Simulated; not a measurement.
**Sn2Ir: the effect of functional**

The system is Sn2Ir.

```
CELL_PARAMETERS angstrom
0.00000 3.16900 3.16900
3.16900 0.00000 3.16900
3.16900 3.16900 0.00000
ATOMIC_POSITIONS crystal
Ir 0.00000 0.00000 0.00000
Sn 0.75000 0.75000 0.75000
Sn 0.25000 0.25000 0.25000
```

Alike in all runs:

| Item | Value |
| --- | --- |
| Program | unnamed code |
| Task | band structure |
| Potentials or basis | built-in PAW |
| k mesh | 4 × 4 × 4 |
| Occupations | fermi-dirac, width 0.05 eV |
| Spin | no spin polarisation |

Q: One run gave: pressure -0.7 GPa. Which functional did it use?
A. LDA
B. r2SCAN
C. PBEsol

A: C.

| functional | cutoff | pressure (GPa) |
| --- | --- | --- |
| LDA | 420 eV (not typed: the program's choice for these potentials) | -3.0 |
| PBEsol | 420 eV (not typed: the program's choice for these potentials) | -0.7 |
| r2SCAN | 500 eV (not typed: the program's choice for these potentials) | 0.5 |

Caveats: all runs use coarse meshes; the PAW data sets come from PBE, with cores solved anew for the run's functional, which leaves a small shift of forces and pressure.

Wall-clock times with 3 atoms in the input: PBEsol band structure, 4.2 s; LDA band structure, 5.9 s; r2SCAN band structure, 8.5 s. They ran on 2 threads of Arm Neoverse V1. This isn't a like-for-like benchmark. The hosts were shared, and the program was a development build.
